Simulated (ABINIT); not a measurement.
Crystal: CsAu.

```xyz
2
Lattice="4.2580 0.0000 0.0000 0.0000 4.2580 0.0000 0.0000 0.0000 4.2580" Properties=species:S:1:pos:R:3 pbc="T T T"
Au    0.0000    0.0000    0.0000
Cs    2.1290    2.1290    2.1290
```

Base run:

```yaml
Program: ABINIT 10.8.3 (patched build)
Functional: PBEsol
Potentials_or_basis: PseudoDojo NC SR PBEsol v0.4.1 standard
Cutoff: 1034 eV
k_mesh: 6 × 6 × 6
Occupations: fermi-dirac, width 0.05 eV
Spin: no spin polarisation
```

Its results: band gap on the k mesh 0.90 eV, indirect (least direct gap 1.54 eV); pressure -0.9 GPa.

Problem. The run is repeated on the same cell with these changes: functional from PBEsol to LDA; potentials or basis from PseudoDojo NC SR PBEsol v0.4.1 standard to JTH PAW LDA v2.0; cutoff from 1034 eV to 707 eV; valence electrons from 28 to 20. What comes out?

Solution. Band gap on the k mesh 0.87 eV, indirect (least direct gap 1.54 eV); pressure -2.2 GPa.

Caveats: spin-orbit coupling is left out, which moves the levels of the heavy elements.

Not every run made on this cell is shown here.

Wall-clock times with 2 atoms in the input: LDA band structure, 69 s; PBEsol band structure, 2.8 min. They ran on 4 MPI ranks of AMD EPYC 7571. Launch command: `mpirun --bind-to none -np 4 abinit run.abi > log 2>&1`. The times give a sense of scale, and aren't a controlled comparison. The hosts were shared with other jobs.
